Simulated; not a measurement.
# Bi2O3: a line through an energy map

Aim: follow the energy of Bi₂O₃ (P-3m1, No. 164; 5 atoms in the cell) along one coordinate, volume per atom, with the other held at c/a of the conventional cell = 1.493.

Computed with an electronic-structure code (DFT PBE, scalar-relativistic, plane waves, PAW, unless a step's input says otherwise).

2 further runs of the same task are left out: 2 set aside as unsound or not needed.

### 1 The structure to begin with

Symmetry: P-3m1, No. 164, trigonal system. The conventional cell has a = 3.886 Å, b = 3.886 Å, c = 6.040 Å, α = 90.00°, β = 90.00°, γ = 120.00°. Around Bi (site symmetry 3m) lie 7 O at 2.33 to 2.69 Å. O (site symmetry 3m) has 4 Bi at 2.33 to 2.37 Å as nearest neighbours. O (site symmetry -3m) has 6 Bi at 2.69 Å as nearest neighbours.

Coordinates:

```xyz
5
Lattice="3.8865 0.0000 0.0000 -1.9432 3.3658 0.0000 0.0000 0.0000 6.0400" Properties=species:S:1:pos:R:3 pbc="T T T"
Bi    1.9432    1.1219    4.5615
Bi    0.0000    2.2439    1.4784
O     1.9432    1.1219    2.2267
O     0.0000    2.2439    3.8132
O     0.0000    0.0000    0.0000
```

It goes back to an entry of the Materials Project, which need not be the stable form.

It is the result of an earlier relaxation at this level (volume 15.80 Å³/atom; gap on the mesh: 1.24 eV).

### 2 The scan

The energy is mapped over volume and the cell's shape.

- volume per atom: 5 values from 14.54 to 17.07 Å³
- c/a of the conventional cell: 5 values from 1.434 to 1.684

Relaxed at each point: the atoms inside the fixed cell. Energies count from the relaxed crystal. Points are written as (first, second).

### 3 Point (14.54 Å³, 1.493)

Input file input.yaml:

```yaml
crystal:
  lattice:
    - [3.8308464362, 0.0, 0.0]
    - [-1.9154232181, 3.3176103317, 0.0]
    - [0.0, 0.0, 5.7194537292]
  atoms:
    - { symbol: Bi, position: [0.6666666667, 0.3333333333, 0.7552216642] }
    - { symbol: Bi, position: [0.3333333333, 0.6666666667, 0.2447783358] }
    - { symbol: O, position: [0.6666666667, 0.3333333333, 0.3686653869] }
    - { symbol: O, position: [0.3333333333, 0.6666666667, 0.6313346131] }
    - { symbol: O, position: [0.0, 0.0, 0.0] }
basis:
  ecutwfc: 520.0
kpoints:
  mp_grid: { grid: [9, 9, 6] }
hamiltonian:
  xc: pbe
scf:
  occupations: { method: gaussian, width: 0.05 }
output:
  forces: true
  stress: true
  eigenvalues: true
relax:
  adjacent_minimum: "off"
  f_tol: 0.01
  max_steps: 30
```

Run with:

```sh
dft run input.yaml --threads 1 --pin off --max-ram 2048MiB --backend cpu --events-out ev --progress --plain --runs-dir out
```

The log of the run, cut to the lines that bear on the results:

```text
Warning: output.stress: scf.convergence.dr2_threshold = 1e-7 eV (the SCF's general default) is looser than the 5e-10 eV advised for a printed stress (1e-10 eV for each atom of the cell: 5). What an SCF threshold leaves in a stress goes as its square root, and in the free energy as the [...]
Warning: RAYON_NUM_THREADS=1 ignored (pool sized by the plan → 1); use --threads N
[...]
Pseudopotentials: kind: paw
Pseudopotential: Bi, paw, valence charge 15, recommended cutoff 420 eV (normal), Bi.paw
Pseudopotential: O, paw, valence charge 6, recommended cutoff 420 eV (normal), O.paw
Functional definition: PBE
[...]
Crystal: 5 atoms, lattice volume = 72.690 Å³
Basis set: ecut = 520 eV, 1959 PW (Γ), exchange–correlation on 60×60×90 points (8 copies of the dense FFT grid, shifted against one another)
[...]
  atom   5  O     -0.00000000     0.00000000     0.00000000
[...]
--- Stress (GPa, compression-positive) ---
       10.682758       0.000000       0.000000
       -0.000000      10.682758       0.000000
        0.000000       0.000000      11.416602
  P = ⅓ Tr σ = 10.9274 GPa (109.274 kbar)
--- Band table (eV; the first three rows and the last of 62) ---
[...]
--- Relaxed structure (5 steps of the walk, 4 accepted, 0 SCFs on fresh bases) ---
  F+E_penalty+E_count = -26493.37213176 eV   max|allowed force component| = 4.312e-4 eV/Å
  atoms:
    - { symbol: Bi, position: [0.6666666666666665, 0.33333333333333326, 0.7621764672210652] }
    - { symbol: Bi, position: [0.33333333333333326, 0.6666666666666665, 0.23782353277893492] }
    - { symbol: O, position: [0.6666666666666665, 0.33333333333333326, 0.36488607734432477] }
    - { symbol: O, position: [0.33333333333333326, 0.6666666666666665, 0.6351139226556753] }
    - { symbol: O, position: [-2.283181620758737e-35, -4.063620577076168e-35, -1.5165115045169262e-20] }
```

Run time: 43 s. Hardware: 1 thread of Arm Neoverse V2, shared host; peak memory 0.43 GiB.

Relaxation path:

```csv
step,E - E(step 1) (eV/cell),largest force component (eV/Å)
1,0.0000,0.9892
2,0.0155,1.0254
3,-0.0416,0.1827
4,-0.0446,0.0242
5,-0.0447,0.0004
```

Step 1 is the start. Step 2 was tried and not accepted.

That is 41.0 meV/atom from the zero.

### 4 Variant: occupations.method methfessel_paxton, scf.algorithm density_mixing

Input file input.yaml:

```yaml
crystal:
  lattice:
    - [3.8308464362, 0.0, 0.0]
    - [-1.9154232181, 3.3176103317, 0.0]
    - [0.0, 0.0, 5.7194537292]
  atoms:
    - { symbol: Bi, position: [0.6666666667, 0.3333333333, 0.7621764672] }
    - { symbol: Bi, position: [0.3333333333, 0.6666666667, 0.2378235328] }
    - { symbol: O, position: [0.6666666667, 0.3333333333, 0.3648860773] }
    - { symbol: O, position: [0.3333333333, 0.6666666667, 0.6351139227] }
    - { symbol: O, position: [0.0, 0.0, 0.0] }
basis:
  ecutwfc: 520.0
kpoints:
  mp_grid: { grid: [9, 9, 6] }
hamiltonian:
  xc: pbe
scf:
  occupations: { method: methfessel_paxton, width: 0.05 }
  algorithm: density_mixing
output:
  forces: true
  eigenvalues: true
  stress: true
```

Run with:

```sh
dft run input.yaml --threads 1 --pin off --max-ram 2048MiB --backend cpu --events-out ev --progress --plain --runs-dir out
```

The log of the run:

```text
Warning: RAYON_NUM_THREADS=1 ignored (pool sized by the plan → 1); use --threads N
Engine: dft, aarch64-unknown-linux-gnu
[... 4 set-up lines as earlier in the session ...]
  parameter kappa = 0.804
  parameter beta = 0.06672455060314922
  exchange = pbe_x(kappa = kappa, mu = beta*pi^2/3)
  correlation = pbe_c(beta = beta)
Crystal: 5 atoms, lattice volume = 72.690 Å³
Basis set: ecut = 520 eV, 1959 PW (Γ), exchange–correlation on 60×60×90 points (8 copies of the dense FFT grid, shifted against one another)
Bands: 29, of which v1, the nominal top of the filled ones, is band 24 counted from 1 (23 counted from 0)
Symmetry: 12 space group operations
Space group: P-3m1 (ITA 164), of the structure as read, at distance tolerance 4.2e-5 Å
k-points: 62 of 486
Non-local potential: Bi, projectors of the file, l = 0: 2, l = 1: 2, l = 2: 2, l = 3: 2
Non-local potential: O, projectors of the file, l = 0: 2, l = 1: 2, l = 2: 1
PAW form: soft (Blöchl's): semilocal exchange-correlation on the pseudo side does not see the compensation charge
PAW one-centre angular grid: Bi, 590 points (default); XC on 64 Gauss nodes
PAW one-centre angular grid: O, 110 points (default); XC on 64 Gauss nodes
Initial density: superposition of atomic densities (neutral atoms: chi_scale 0, normalization atom), corrected by the library's trained network
Initial wavefunctions: pseudopotential atomic-orbital guess
Functional: x = pbe(κ = 0.804, μ = 0.2195149727645171), c = pbe(β = 0.06672455060314922)
SCF iter   1: F=—  HF=-26493.375332 eV  |F-HF|=—  |Δ(HF+E_count)|=         —  Δρ=5.23e-3  dr2=1.97e-2  ethr=1.77e-3  ⟨swp⟩=6.7  Hψ=8362  notcnv=0
preconditioner: auto → Resta (q_TF=auto, 2.546 Å⁻¹)  ε∞=3.8  [insulator: Δε(μ)=1.254 eV  Ē_g=17.970 eV  σ=0.050 eV  W_gap=1.00  n_scr=22 (ndim 8)  ℏωp=30.2 eV  f_vac=0.028  D(μ)=-0.00/eV (n_scr^D=0)  ε∞_Penn≈3.8]
SCF iter   2: F=—  HF=-26493.373035 eV  |F-HF|=—  |Δ(HF+E_count)|=   2.30e-3  S|Δr|=    0.00e0  Δρ=3.86e-3  dr2=6.87e-3  ethr=4.11e-5  ⟨swp⟩=2.1  Hψ=3333  notcnv=0  defer=59
SCF iter   3: F=—  HF=-26493.372131 eV  |F-HF|=—  |Δ(HF+E_count)|=   9.04e-4  S|Δr|=    0.00e0  Δρ=1.50e-3  dr2=1.04e-3  ethr=1.43e-5  ⟨swp⟩=2.0  Hψ=2471  notcnv=0
automatic band count: iteration 3 solves 28 bands in place of 29: the levels show a gap, and the empty bands left out lie too high to hold charge; the band table lists the bands solved (type scf.n_extra_bands for more)
SCF iter   4: F=—  HF=-26493.372127 eV  |F-HF|=—  |Δ(HF+E_count)|=   4.43e-6  S|Δr|=    0.00e0  Δρ=4.37e-4  dr2=1.14e-4  ethr=2.17e-6  ⟨swp⟩=2.5  Hψ=2357  notcnv=0
SCF iter   5: F=—  HF=-26493.372131 eV  |F-HF|=—  |Δ(HF+E_count)|=   4.41e-6  S|Δr|=    0.00e0  Δρ=1.39e-4  dr2=1.28e-5  ethr=2.38e-7  ⟨swp⟩=2.1  Hψ=2481  notcnv=0
SCF iter   6: F=—  HF=-26493.372130 eV  |F-HF|=—  |Δ(HF+E_count)|=   8.84e-7  S|Δr|=    0.00e0  Δρ=5.27e-5  dr2=2.14e-6  ethr=2.67e-8  ⟨swp⟩=3.0  Hψ=3234  notcnv=0
SCF iter   7: F=—  HF=-26493.372131 eV  |F-HF|=—  |Δ(HF+E_count)|=   8.85e-7  S|Δr|=    0.00e0  Δρ=1.52e-5  dr2=1.95e-7  ethr=4.46e-9  ⟨swp⟩=2.0  Hψ=2324  notcnv=0
SCF iter   8: F=-26493.372132 eV  HF=-26493.372132 eV  |F-HF|=3.72e-8  |Δ(HF+E_count)|=   3.76e-7  S|Δr|=    0.00e0  Δρ=4.02e-6  dr2=1.41e-8  ethr=2.08e-10  ⟨swp⟩=6.1  Hψ=7969  notcnv=0
SCF 1 converged in 8 iterations: F = -26493.372132 eV  dr2 = 1.41e-8
SCF converged after 8 iterations
Stability not checked: this state was not tested for a lower state beside it, because cold or Methfessel-Paxton smearing, or corrected tetrahedra, fill the levels in a way that the test cannot read (fill_not_monotonic; see scf.lower_state_search)
Free energy (F): -26493.372132 eV
Harris-Foulkes:  -26493.372132 eV  (|F-HF|=3.72e-8)
Internal energy: -26493.372132 eV  (E = F + TS)
E sigma→0 (E₀):  -26493.372132 eV
Fermi energy:    12.826368 eV
Step filling:    the computed levels leave a gap of 1.2073 eV = 24.1 smearing widths at the electron count; against every level under it full and every level over it empty, smearing changes F+E_penalty+E_count by +1.94e-64 meV and its σ→0 estimate by -1.40e-62 meV
--- Per-component energies (eV) ---
  E_band       = -66.995776
  E_kinetic    = 1131.086974
  E_local      = -3404.018537  (includes V_loc(G=0)·N_el)
  E_nonlocal   = 1274.047074
  E_hartree    = 1093.697343
  E_xc         = -529.094899
  E_vxc        = -577.151355  (∫ρ·V_xc dr)
  E_paw        = -21798.991594  (= ΣΔE_a)
  E_vpaw       = -678.354098  (= ΣTr[D̂ρ^β])
  E_aug_tail   = 0.001736  (compensation charges beyond the density's cutoff)
  E_ewald      = -4260.100228
  E_smearing   = 0.000000  (= −TS)
  E_closure    = -0.000000  (closes the sum)
  Σ components = -26493.372132   (vs F -26493.372132, Δ=0.00e0)
--- Forces (eV/Å), atoms counted from 1 ---
  atom   1  Bi     0.00000000    -0.00000000     0.00039338
  atom   2  Bi     0.00000000     0.00000000    -0.00039338
  atom   3  O      0.00000000    -0.00000000    -0.00048093
  atom   4  O      0.00000000     0.00000000     0.00048093
  atom   5  O     -0.00000000     0.00000000     0.00000000
  max |Σ_I F_I| component: 1.08e-19 eV/Å
--- Stress (GPa, compression-positive) ---
       10.683014       0.000000       0.000000
        0.000000      10.683014       0.000000
        0.000000       0.000000      11.416725
  P = ⅓ Tr σ = 10.9276 GPa (109.276 kbar)
--- Band table (eV; the first three rows and the last of 62) ---
  k-point 0: bands = ["-10.5826", "-10.4109", "-10.4005", "-10.4005", "-10.3982", "-10.3982", "-10.3798", "-10.3798", "-10.2989", "-10.2989", "-7.3662", "-5.0832", "-4.8083", "2.3509", "4.2060", "7.4132", "8.0322", "8.0322", "9.4464", "9.4464", "9.6836", "9.6836", "10.0326", "11.7388", "14.5812", "16.3631", "16.3632", "17.0550"]
  k-point 1: bands = ["-10.5753", "-10.4139", "-10.4127", "-10.4127", "-10.3954", "-10.3954", "-10.3684", "-10.3684", "-10.3009", "-10.3009", "-7.3208", "-5.3216", "-4.6512", "2.3947", "4.2255", "7.4758", "8.0497", "8.0497", "9.4301", "9.4301", "9.6978", "9.6978", "10.1323", "11.7451", "14.2965", "15.8690", "15.8690", "17.6156"]
  k-point 2: bands = ["-10.5594", "-10.4215", "-10.4185", "-10.4185", "-10.4051", "-10.4051", "-10.3453", "-10.3453", "-10.3085", "-10.3085", "-7.2140", "-5.6404", "-4.5102", "2.4826", "4.2516", "7.6516", "8.0860", "8.0860", "9.3953", "9.3953", "9.7279", "9.7279", "10.3775", "11.6322", "13.7840", "15.3601", "15.3601", "17.2570"]
  k-point 61: bands = ["-10.5685", "-10.5685", "-10.4254", "-10.3958", "-10.3958", "-10.3664", "-10.3555", "-10.3388", "-10.3120", "-10.3120", "-5.5399", "-5.5399", "-4.4587", "1.5245", "1.5245", "5.8044", "8.2816", "8.2816", "8.3808", "8.9976", "8.9976", "10.2038", "11.4766", "11.4766", "15.9982", "16.0245", "16.0245", "17.9755"]
```

Wall time 8.1 s (1 thread of Arm Neoverse V2, shared host); peak memory 0.41 GiB.

```csv
run,ending,energy change,pressure (GPa),gap (eV),force (eV/Å),cycles,time
step 3,converged,0,10.9,1.21,0.00,-,43 s
variant,converged,0.0 meV/atom (σ→0),10.9,1.21,0.00,8,8.1 s
```

The changed input (smearing and solver) leaves the energy the same to the digits printed.

(Continued in part 2 of 3.)
